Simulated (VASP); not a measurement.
# Li2Se (Fm-3m) in VASP: further runs

The runs below take Li2Se through relaxation of cell and atoms, with PBE+TS, PBEsol+D3.

All numbers are computed with VASP 6.6.1; they aren't measurements. Logs are shortened: lines on timing, memory, paths and dates and some standing lists are left out, and cuts for length are marked.

## 1. Starting point

The structure is cubic, space group Fm-3m (No. 225). The conventional cell has a = 6.005 Å, b = 6.005 Å, c = 6.005 Å, α = 90.00°, β = 90.00°, γ = 90.00°. Around Se (site symmetry m-3m) lie 8 Li at 2.60 Å. Li (site symmetry -43m) has 4 Se at 2.60 Å as nearest neighbours.

## 2. Relaxation of cell and atoms, PBE+TS

Contents of INCAR:

```
  PREC = Accurate
  ENCUT = 600
  EDIFF = 1E-6
  ISMEAR = -1
  SIGMA = 0.05
  LREAL = F
  LASPH = T
  NELM = 100
  ALGO = Normal
  ISIF = 3
  LWAVE = F
  LCHARG = F
  GGA = PE
  IVDW = 2
  IBRION = 2
  NSW = 40
  EDIFFG = -0.02
```

Contents of KPOINTS:

```
regular mesh
0
Gamma
  8 8 8
```

Contents of POSCAR:

```
Li2Se
1.0
    0.0000000000      3.0025000000      3.0025000000
    3.0025000000      0.0000000000      3.0025000000
    3.0025000000      3.0025000000      0.0000000000
Se Li
1 2
Direct
    0.0000000000      0.0000000000      0.0000000000
    0.7500000000      0.7500000000      0.7500000000
    0.2500000000      0.2500000000      0.2500000000
```

Potentials or basis: VASP PAW PBE potentials, release 64 (Se, Li_sv).

On the command line:

```console
$ cat potpaw_PBE.64/Se/POTCAR potpaw_PBE.64/Li_sv/POTCAR > POTCAR
$ mpirun -np 1 vasp_std > vasp.out
```

OUTCAR:

```text
PREC = Accurate
   ENCUT = 600
   EDIFF = 1E-6
   ISMEAR = -1
   LREAL = F
   LASPH = T
   NELM = 100
   ISIF = 3
   GGA = PE
   IVDW = 2
   IBRION = 2
   NSW = 40
   EDIFFG = -0.02
  IVDW =   2

 ion  position               nearest neighbor table
   1  0.000  0.000  0.000-   2 2.60   3 2.60   2 2.60   2 2.60   2 2.60   3 2.60   3 2.60   3 2.60

   2  0.750  0.750  0.750-   1 2.60   1 2.60   1 2.60   1 2.60
   3  0.250  0.250  0.250-   1 2.60   1 2.60   1 2.60   1 2.60

  LATTYP: Found a face centered cubic cell.
 ALAT       =     6.0050000000

  Lattice vectors:

 A1 = (   0.0000000000,   3.0025000000,   3.0025000000)
 A2 = (   3.0025000000,   0.0000000000,   3.0025000000)
 A3 = (   3.0025000000,   3.0025000000,   0.0000000000)

Analysis of symmetry for initial positions (statically):
=====================================================================
 Subroutine PRICEL returns:
 Original cell was already a primitive cell.

 Routine SETGRP: Setting up the symmetry group for a
 face centered cubic supercell.

 Subroutine GETGRP returns: Found 48 space group operations
 (whereof 48 operations were pure point group operations)
 out of a pool of 48 trial point group operations.

The static configuration has the point symmetry O_h .

Analysis of symmetry for dynamics (positions and initial velocities):
=====================================================================
 Subroutine PRICEL returns:
 Original cell was already a primitive cell.

 Routine SETGRP: Setting up the symmetry group for a
 face centered cubic supercell.

 Subroutine GETGRP returns: Found 48 space group operations
 (whereof 48 operations were pure point group operations)
 out of a pool of 48 trial point group operations.

The dynamic configuration has the point symmetry O_h .

 Subroutine INISYM returns: Found 48 space group operations
 (whereof 48 operations are pure point group operations),
 and found     1 'primitive' translations

----------------------------------------------------------------------------------------

                                     Primitive cell

  volume of cell :      54.1351

  direct lattice vectors                    reciprocal lattice vectors
     0.000000000  3.002500000  3.002500000    -0.166527893  0.166527893  0.166527893
     3.002500000  0.000000000  3.002500000     0.166527893 -0.166527893  0.166527893
     3.002500000  3.002500000  0.000000000     0.166527893  0.166527893 -0.166527893

  length of vectors
     4.246176221  4.246176221  4.246176221     0.288434772  0.288434772  0.288434772

  position of ions in fractional coordinates (direct lattice)
     0.000000000  0.000000000  0.000000000
     0.750000000  0.750000000  0.750000000
     0.250000000  0.250000000  0.250000000

  ion indices of the primitive-cell ions
   primitive index   ion index
                 1           1
                 2           2
                 3           3

----------------------------------------------------------------------------------------

 KPOINTS: regular mesh

Automatic generation of k-mesh.
 Grid dimensions read from file:
 generate k-points for:    8    8    8

 Generating k-lattice:

  Cartesian coordinates                     Fractional coordinates (reciprocal lattice)
    -0.020815987  0.020815987  0.020815987     0.125000000  0.000000000  0.000000000
     0.020815987 -0.020815987  0.020815987     0.000000000  0.125000000  0.000000000
     0.020815987  0.020815987 -0.020815987     0.000000000  0.000000000  0.125000000

  Length of vectors
     0.036054347  0.036054347  0.036054347

  Shift w.r.t. Gamma in fractional coordinates (k-lattice)
     0.000000000  0.000000000  0.000000000

 Subroutine IBZKPT returns following result:
 ===========================================

 Found     29 irreducible k-points:

 Following reciprocal coordinates:
            Coordinates               Weight
  0.000000  0.000000  0.000000      1.000000
  0.125000  0.000000  0.000000      8.000000
  0.250000  0.000000  0.000000      8.000000
  0.375000  0.000000  0.000000      8.000000
  0.500000  0.000000  0.000000      4.000000
  0.125000  0.125000  0.000000      6.000000
[... 16 lines left out ...]
  0.500000  0.250000  0.125000     48.000000
 -0.375000  0.250000  0.125000     24.000000
 [... further k-points ...]
   k-points           NKPTS =     29   k-points in BZ     NKDIM =     29   number of bands    NBANDS=     10
   number of dos      NEDOS =    301   number of ions     NIONS =      3
   total plane-waves  NPLWV =  46656
   dimension x,y,z NGX =    36 NGY =   36 NGZ =   36
   dimension x,y,z NGXF=    72 NGYF=   72 NGZF=   72
   ions per type =               1   2
   NGX,Y,Z   is equivalent  to a cutoff of  14.09, 14.09, 14.09 a.u.
   NGXF,Y,Z  is equivalent  to a cutoff of  28.19, 28.19, 28.19 a.u.
 SYSTEM =  unknown system
   PREC   = accura    normal or accurate (medium, high low for compatibility)
   ISTART =      0    job   : 0-new  1-cont  2-samecut
   ICHARG =      2    charge: 1-file 2-atom 10-const
   ISPIN  =      1    spin polarized calculation?
   LNONCOLLINEAR =      F non collinear calculations
   LSORBIT =      F    spin-orbit coupling
   LASPH  =      T    aspherical Exc in radial PAW
   ENCUT  =  600.0 eV  44.10 Ry    6.64 a.u.   8.48  8.48  8.48*2*pi/ulx,y,z
   NELM   =    100;   NELMIN=  2; NELMDL= -5     # of ELM steps
   EDIFF  = 0.1E-05   stopping-criterion for ELM
   LREAL  =      F    real-space projection
   EDIFFG = -.2E-01   stopping-criterion for IOM
   NSW    =     40    number of steps for IOM
   IBRION =      2    ionic relax: 0-MD 1-quasi-New 2-CG
   NFREE  =      1    steps in history (QN), initial steepest desc. (CG)
   ISIF   =      3    stress and relaxation
   ISYM   =      2    0-nonsym 1-usesym 2-fastsym
   POTIM  = 0.5000    time-step for ionic-motion
   TEBEG  =    0.0;   TEEND  =   0.0 temperature during run
   PSTRESS=    0.0 pullay stress
   NELECT =      12.0000    total number of electrons
   NUPDOWN=      -1.0000    fix difference up-down
   EMIN   =  10.00;   EMAX   =-10.00  energy-range for DOS
   EFERMI =   0.00;   METHOD = LEGACY
   ISMEAR =    -1;   SIGMA  =   0.05  broadening in eV -4-tet -1-fermi 0-gaus
   EFERMI_NEDOS =   21; number of points for ismear=-14 and -15
   IALGO  =     38    algorithm
   IMIX   =      4    mixing-type and parameters
     AMIX     =   0.40;   BMIX     =  1.00
     AMIX_MAG =   1.60;   BMIX_MAG =  1.00
  volume/ion in A,a.u.               =      18.05       121.77
  Fermi-wavevector in a.u.,A,eV,Ry     =   0.990776  1.872296 13.355989  0.981637
  Thomas-Fermi vector in A             =   2.122471
   LORBIT       =      0    0 simple, 1 ext, 2 COOP (PROOUT), +10 PAW based schemes
   GGA     = PE    functional components
   LHFCALC =     F    Hartree Fock is set to
   AEXX    =    0.0000 exact exchange contribution
   IVDW    =     2    specifies the selected vdW correction
   LEPSILON=     F    determine dielectric tensor
   LRPA    =     F    only Hartree local field effects (RPA)
 conjugate gradient relaxation of ions
 non-spin polarized calculation
  energy-cutoff  :      600.00
  volume of cell :       54.14
 maximum number of plane-waves:      1832
 NGX is ok and might be reduce to    36
   NGX = 17   NGY = 17   NGZ = 17

--------------------------------------- Ionic step        1  -------------------------------------------

 number of electron      11.9999992 magnetization

 Free energy of the ion-electron system (eV)
  ---------------------------------------------------
  ext. energy  EPLUGINS =         0.00000000
  ---------------------------------------------------
  free energy    TOTEN  =       -11.13242287 eV

  energy without entropy =      -11.13242287  energy(sigma->0) =      -11.13242287

 E-fermi :   2.1546     XC(G=0):  -8.2617

 val. band max:        0.9966408207   @ k =   0.0000   0.0000   0.0000
 cond. band min:       3.9703909719   @ k =   0.5000   0.5000   0.0000
 fundamental gap:      2.9737501513
 Fermi energy:         2.1546187102

 k-point     1 :       0.0000    0.0000    0.0000
  band No.  band energies     occupation
      1     -43.7223      2.00000
      2     -43.6986      2.00000
      3     -10.3908      2.00000
      4       0.9966      2.00000
      5       0.9966      2.00000
      6       0.9966      2.00000
      7       4.3856      0.00000
      8       6.6151      0.00000
      9       6.6151      0.00000
     10       6.6151      0.00000

 k-point     2 :       0.1250    0.0000    0.0000
  band No.  band energies     occupation
      1     -43.7214      2.00000
      2     -43.6996      2.00000
      3     -10.3425      2.00000
      4       0.3461      2.00000
      5       0.9046      2.00000
      6       0.9046      2.00000
      7       4.8744      0.00000
      8       6.8437      0.00000
      9       6.8437      0.00000
     10       6.9791      0.00000
[... 443 lines left out ...]
 POSITION                                       TOTAL-FORCE (eV/Angst)
 -----------------------------------------------------------------------------------
      0.00000      2.83488      2.83488         0.000000      0.000000      0.000000
      4.25231      4.25231      4.25231         0.000000      0.000000      0.000000
      1.41744      1.41744      1.41744        -0.000000     -0.000000     -0.000000
 -----------------------------------------------------------------------------------
    total drift:                               -0.000000     -0.000000      0.000000

  FREE ENERGIE OF THE ION-ELECTRON SYSTEM (eV)
  ---------------------------------------------------
  free  energy   TOTEN  =       -13.8952271942 eV

  energy  without entropy=      -13.8952271941  energy(sigma->0) =      -13.89522719

--------------------------------------- Ionic step        5  -------------------------------------------

 number of electron      11.9999999 magnetization

 Free energy of the ion-electron system (eV)
  ---------------------------------------------------
  ext. energy  EPLUGINS =         0.00000000
  ---------------------------------------------------
  free energy    TOTEN  =       -10.97480113 eV

  energy without entropy =      -10.97480113  energy(sigma->0) =      -10.97480113

 E-fermi :   3.0925     XC(G=0):  -8.8673

 val. band max:        1.9935262685   @ k =   0.0000   0.0000   0.0000
 cond. band min:       4.7994358292   @ k =   0.5000   0.5000   0.0000
 fundamental gap:      2.8059095607
 Fermi energy:         3.0924960106

 k-point     1 :       0.0000    0.0000    0.0000
  band No.  band energies     occupation
      1     -42.5133      2.00000
      2     -42.4680      2.00000
      3      -9.8680      2.00000
      4       1.9935      2.00000
      5       1.9935      2.00000
      6       1.9935      2.00000
      7       6.1071      0.00000
      8       7.6616      0.00000
      9       7.6616      0.00000
     10       7.6616      0.00000

 k-point     2 :       0.1250    0.0000    0.0000
  band No.  band energies     occupation
      1     -42.5115      2.00000
      2     -42.4696      2.00000
      3      -9.8038      2.00000
      4       1.2161      2.00000
      5       1.8737      2.00000
      6       1.8737      2.00000
      7       6.5831      0.00000
      8       7.9332      0.00000
      9       7.9332      0.00000
     10       8.2002      0.00000
[... 274 lines left out ...]
 k-point    24 :      -0.3750    0.2500    0.1250
  band No.  band energies     occupation
      1     -42.4894      2.00000
      2     -42.4894      2.00000
      3      -9.2917      2.00000
      4      -1.1586      2.00000
      5       0.4116      2.00000
      6       0.8183      2.00000
      7       7.5430      0.00000
      8       8.2346      0.00000
      9      10.1838      0.00000
     10      11.0327      0.00000

 [... further k-points ...]

------------------------ aborting loop because EDIFF is reached ----------------------------------------

  Hirshfeld charges:
            ion         q(e)
   ------------------------------
      1     Se      -0.20059467
      2     Li       0.10029734
      3     Li       0.10029734

  Tkatchenko/Scheffler method for vdW energy calculation

  Number of pair interactions contributing to vdW energy:   68022

  Edisp (eV):   -2.92050

  FORCE on cell =-STRESS in cart. coord.  units (eV):
  Direction    XX          YY          ZZ          XY          YZ          ZX
  --------------------------------------------------------------------------------------
  -------------------------------------------------------------------------------------
  Total      -0.00329    -0.00329    -0.00329     0.00000     0.00000     0.00000
  in kB      -0.11435    -0.11435    -0.11435     0.00000     0.00000     0.00000
  external pressure =       -0.11 kB  Pullay stress =        0.00 kB

 VOLUME and BASIS-vectors are now :
 -----------------------------------------------------------------------------
  energy-cutoff  :      600.00
  volume of cell :       46.15
      direct lattice vectors                 reciprocal lattice vectors
     0.000000000  2.846864066  2.846864066    -0.175631849  0.175631849  0.175631849
     2.846864066  0.000000000  2.846864066     0.175631849 -0.175631849  0.175631849
     2.846864066  2.846864066  0.000000000     0.175631849  0.175631849 -0.175631849

 POSITION                                       TOTAL-FORCE (eV/Angst)
 -----------------------------------------------------------------------------------
      0.00000      0.00000      0.00000         0.000000      0.000000      0.000000
      4.27030      4.27030      4.27030        -0.000000     -0.000000     -0.000000
      1.42343      1.42343      1.42343         0.000000      0.000000      0.000000
 -----------------------------------------------------------------------------------
    total drift:                                0.000000      0.000000      0.000000

  FREE ENERGIE OF THE ION-ELECTRON SYSTEM (eV)
  ---------------------------------------------------
  free  energy   TOTEN  =       -13.8953057100 eV

  energy  without entropy=      -13.8953057100  energy(sigma->0) =      -13.89530571

 reached required accuracy - stopping structural energy minimisation
```

It took 35 s on 1 thread of Intel Xeon 6975P-C (Granite Rapids), shared host; peak memory 0.22 GiB.

What came out:

- Free energy: -13.8953 eV
- Relaxed volume: 15.38 Å³/atom
- Relaxed cell: a = 4.026 Å, b = 4.026 Å, c = 4.026 Å, α = 60.00°, β = 60.00°, γ = 60.00°
- Space group after relaxing (to 0.05 Å): Fm-3m (No. 225)
- Energy gained by relaxing: 90.5 meV/atom
- Ionic steps: 5
- Pressure after relaxing: 0.0 GPa
- Band gap on the k mesh: 2.81 eV, indirect (least direct gap 4.11 eV)
- Hirshfeld charges: Se -0.20; Li +0.10 e
- Dispersion energy per atom: -0.974 eV

The path:
| step | energy change (eV) | largest force (eV/Å) | pressure (GPa) | volume (Å³) |
| --- | --- | --- | --- | --- |
| 1 | 0.0000 | 0.0000 | -8.79 | 54.14 |
| 2 | -0.2682 | 0.0000 | -0.85 | 46.74 |
| 3 | -0.2707 | 0.0000 | -0.29 | 46.35 |
| 4 | -0.2714 | 0.0000 | 0.84 | 45.57 |
| 5 | -0.2714 | 0.0000 | -0.01 | 46.15 |

Final structure:
```
Se Li
1.0
     0.00000    2.84686    2.84686
     2.84686    0.00000    2.84686
     2.84686    2.84686    0.00000
Se Li
1 2
Direct
  0.00000 0.00000 0.00000
  0.75000 0.75000 0.75000
  0.25000 0.25000 0.25000
```

Caveat: the cutoff is under 1.25 times the usual one of these potentials, so pressure, stress and relaxed cells hold a basis-set (Pulay) error; the volume moved by -15 % from the deposited cell, more than functionals usually miss. A k mesh can miss the band edges.

(Continued in part 2 of 2.)
